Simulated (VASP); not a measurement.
Crystal: GePd.

```
CELL_PARAMETERS angstrom
5.78200 0.00000 0.00000
0.00000 3.48100 0.00000
0.00000 0.00000 6.25900
ATOMIC_POSITIONS crystal
Ge 0.81000 0.75000 0.57500
Ge 0.19000 0.25000 0.42500
Ge 0.69000 0.25000 0.07500
Ge 0.31000 0.75000 0.92500
Pd 0.99500 0.75000 0.16600
Pd 0.00500 0.25000 0.83400
Pd 0.50500 0.25000 0.66600
Pd 0.49500 0.75000 0.33400
```

```yaml
Program: VASP 6.6.1
Task: relaxation of cell and atoms
Functional: PBE
Potentials_or_basis: VASP PAW PBE potentials, release 64 (Ge_d, Pd)
Cutoff: 520 eV
k_mesh: 6 × 8 × 6
Occupations: gaussian, width 0.1 eV
Spin: no spin polarisation
```

At the start: pressure 10.8 GPa; volume 15.75 Å³/atom.

Problem. How do energy, volume and symmetry change on relaxing?

Solution. Over 17 steps the energy falls by 110.3 meV/atom and the volume is 16.59 Å³/atom (+5.3 %); space group Pnma (No. 62, to 0.05 Å).

Step by step:
```csv
step,energy change (eV),largest force (eV/Å),pressure (GPa),volume (Å³)
1,0.0000,2.3960,10.78,125.98
2,-0.3376,0.2876,-10.13,146.30
3,-0.6932,0.7904,-3.52,136.68
4,-0.6935,0.8106,-3.30,136.45
5,-0.8503,0.3251,0.11,132.20
6,-0.8574,0.1897,1.15,131.17
7,-0.8728,0.1533,-0.20,132.53
8,-0.8731,0.1621,-0.35,132.78
9,-0.8790,0.1031,0.00,132.47
10,-0.8802,0.0737,0.23,132.27
11,-0.8802,0.0704,0.39,132.24
12,-0.8813,0.0473,-0.35,132.94
13,-0.8814,0.0506,-0.12,132.76
14,-0.8823,0.0242,-0.02,132.66
15,-0.8825,0.0103,0.08,132.57
16,-0.8826,0.0072,-0.08,132.76
17,-0.8826,0.0080,0.03,132.70
```

Final structure:
```xyz
8
Lattice="5.8644 0.0000 0.0000 0.0000 3.5565 0.0000 0.0000 0.0000 6.3624" Properties=species:S:1:pos:R:3 pbc="T T T"
Ge    4.7777    2.6674    3.6681
Ge    1.0867    0.8891    2.6943
Ge    4.0188    0.8891    0.4869
Ge    1.8455    2.6674    5.8755
Pd    5.8403    2.6674    1.2086
Pd    0.0241    0.8891    5.1538
Pd    2.9563    0.8891    4.3898
Pd    2.9081    2.6674    1.9726
```

Time and hardware: the PBE cell relaxation behind this (8 atoms in its input) took 17 min (wall time) on 4 MPI ranks of Intel Xeon 6975P-C (Granite Rapids). The command was `mpirun -np 4 vasp_std > vasp.out`. The host was shared with other jobs.
